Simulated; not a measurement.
# V2CoO6: does the functional change the magnetic order?

```
CELL_PARAMETERS angstrom
9.25600 -3.50800 0.00000
4.62800 1.75400 0.00000
-2.43382 0.00000 6.16283
ATOMIC_POSITIONS crystal
V 0.39890 0.81480 0.34460
V 0.09260 0.20220 0.65540
Co 0.00000 0.00000 0.00000
O 0.31750 0.67300 0.11000
O 0.16350 0.36500 0.89000
O 0.47600 0.97800 0.27700
O 0.01100 0.04800 0.72300
O 0.33800 0.70800 0.56400
O 0.14600 0.32400 0.43600
V 0.89890 0.81480 0.34460
V 0.59260 0.20220 0.65540
Co 0.50000 0.00000 0.00000
O 0.81750 0.67300 0.11000
O 0.66350 0.36500 0.89000
O 0.97600 0.97800 0.27700
O 0.51100 0.04800 0.72300
O 0.83800 0.70800 0.56400
O 0.64600 0.32400 0.43600
```

The same starts (parallel, antiparallel patterns that fit this cell, and no moments) were run with plane-wave PAW DFT (atoms fixed, collinear spin, no spin-orbit coupling; 4×7×4 Γ-centred mesh, fermi-dirac occupations of width 0.050 eV) at these levels: PBE, 420 eV; PBE with U_eff = 3.3 eV on Co d, U_eff = 3.1 eV on V d (all-electron-ortho-atomic projectors), 420 eV.

**Question.** How do order, exchange and moments depend on the level?

**Answer.** The runs give, at zero smearing:

| level | lowest state | mean moment on Co (μB) | parallel less best compensated antiparallel (meV per Co) | gain over no moments (meV per Co) |
| --- | --- | --- | --- | --- |
| PBE | parallel moments | 2.41 | -2 | 935 |
| PBE + U | parallel moments | 2.51 | -1 | 1903 |

Site moments are taken in small spheres that don't touch (radius about 0.4 of the atom's shortest bond), so those of the magnetic atoms read low. The two orders aren't resolved at any level: the difference runs from -2 to -1 meV per Co.

The cell is that of a Crystallography Open Database entry, unchanged but doubled along one cell vector so that moments can oppose.

Caveats: only orders that fit this cell were tried, so the true order may need a larger cell or canted moments; atoms and cell are held at the entry's values; differences under about 5 meV per magnetic atom weren't tested against a denser mesh or another U, and are taken as unresolved; the U is a value in common use, not computed for this crystal; the state without moments isn't the paramagnet, so the last column is no ordering energy, and a U inflates it.
